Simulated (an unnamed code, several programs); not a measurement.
An 8-atom cell of CaZrF6 (Fm-3m) from a materials database, relaxed with PBE in the unnamed code (plane waves, PAW): space group Fm-3m (No. 225), cubic; a = 8.606 Å in the conventional setting, 19.92 Å³ an atom. Ca has 6 F at 2.28 Å; Zr has 6 F at 2.03 Å; F has 1 Zr at 2.03 Å and 1 Ca at 2.28 Å. The cell was then scaled with its shape and fractional coordinates held, which makes it stiffer than a relaxed compression. No spin polarisation and no zero-point or thermal motion.

| V (Å³/atom) | E (meV/atom) |
| --- | --- |
| 18.720 | 19.41 |
| 19.915 | 0.00 |
| 20.513 | 4.12 |
| 21.110 | 15.22 |

**Question.** Pass a cubic E = c₀ + c₁u + c₂u² + c₃u³, with u = V − 20.064 Å³, through these points.

**Answer.** c₀ = 0.28, c₁ = +3.630, c₂ = 11.544, c₃ = -1.3004 (meV and Å³).

**Question.** Where is the minimum, and what bulk modulus follows?

**Answer.** dE/du = 0 at u = -0.153, so V₀ = 19.91 Å³. B = V₀ d²E/dV² = 19.91 × (2c₂ + 6c₃u) = 19.91 × 24.284 = 484 meV/Å³, and 1 meV/Å³ is 0.16022 GPa: 77 GPa. A third-order Birch-Murnaghan fit to all five points gives 19.92 Å³ and 76 GPa.

**Question.** Predict the energy and the pressure at the withheld volume, 19.318 Å³.

**Answer.** With u = -0.746: E ≈ 4.54 meV and P = −dE/dV ≈ +2.53 GPa. The run gives 4.71 meV and, from its stress, +2.50 GPa.

Time and hardware: 5 of the runs behind this (PBE single point; inputs of 8 atoms) took 1.4 to 1.5 s of wall time each (median 1.4 s), on 2 threads of Arm Neoverse V2. Launch command: `dft run input.yaml --threads 2 --pin off --max-ram 3686MiB --backend cpu --events-out ev --progress --plain --runs-dir out`. The hosts were shared, and the unnamed code was a development build.
